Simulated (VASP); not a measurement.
The system is SrZrO3.

```xyz
5
Lattice="4.1976 0.0000 0.0000 0.0000 4.1976 0.0000 0.0000 0.0000 4.1976" Properties=species:S:1:pos:R:3 pbc="T T T"
Sr    2.0988    2.0988    2.0988
Zr    0.0000    0.0000    0.0000
O     0.0000    2.0988    0.0000
O     0.0000    0.0000    2.0988
O     2.0988    0.0000    0.0000
```

Measurements of this composition are mostly on another form, of space group No. 62.

| Item | Value |
| --- | --- |
| Program | VASP 6.6.1 |
| Task | relaxation of cell and atoms |
| Functional | LDA |
| Potentials or basis | VASP PAW LDA potentials, release 64 (Sr_sv, Zr_sv, O) |
| Cutoff | 600 eV |
| k mesh | 6 × 6 × 6 |
| Occupations | gaussian, width 0.02 eV |
| Spin | no spin polarisation |

At the start: pressure -10.7 GPa; volume 14.79 Å³/atom.

Q: Where does the relaxation end?

A: Over 4 steps the energy falls by 36.2 meV/atom and the volume is 13.77 Å³/atom (-6.9 %); space group Pm-3m (No. 221, to 0.05 Å).

The path:
```tsv
step	energy change (eV)	largest force (eV/Å)	pressure (GPa)	volume (Å³)
1	0.0000	0.0000	-10.73	73.96
2	0.0504	0.0000	15.77	63.86
3	-0.1810	0.0000	-0.19	68.96
4	-0.1810	0.0000	0.06	68.86
```

Final structure:
```cif
data_structure
_symmetry_space_group_name_H-M 'P 1'
_symmetry_Int_Tables_number 1
_cell_length_a 4.0989
_cell_length_b 4.0989
_cell_length_c 4.0989
_cell_angle_alpha 90.000
_cell_angle_beta 90.000
_cell_angle_gamma 90.000
_cell_volume 68.86
loop_
_atom_site_label
_atom_site_type_symbol
_atom_site_fract_x
_atom_site_fract_y
_atom_site_fract_z
_atom_site_occupancy
Sr1 Sr 0.50000 0.50000 0.50000 1
Zr1 Zr 0.00000 0.00000 0.00000 1
O1 O 0.00000 0.50000 0.00000 1
O2 O 0.00000 0.00000 0.50000 1
O3 O 0.50000 0.00000 0.00000 1
```

Cost: the LDA cell relaxation behind this (5 atoms in its input) took 2.4 min of wall time on one MPI rank of AMD EPYC 7R43 (Zen 3). Launch command: `mpirun -np 1 vasp_std > vasp.out`. The host was shared with other jobs.
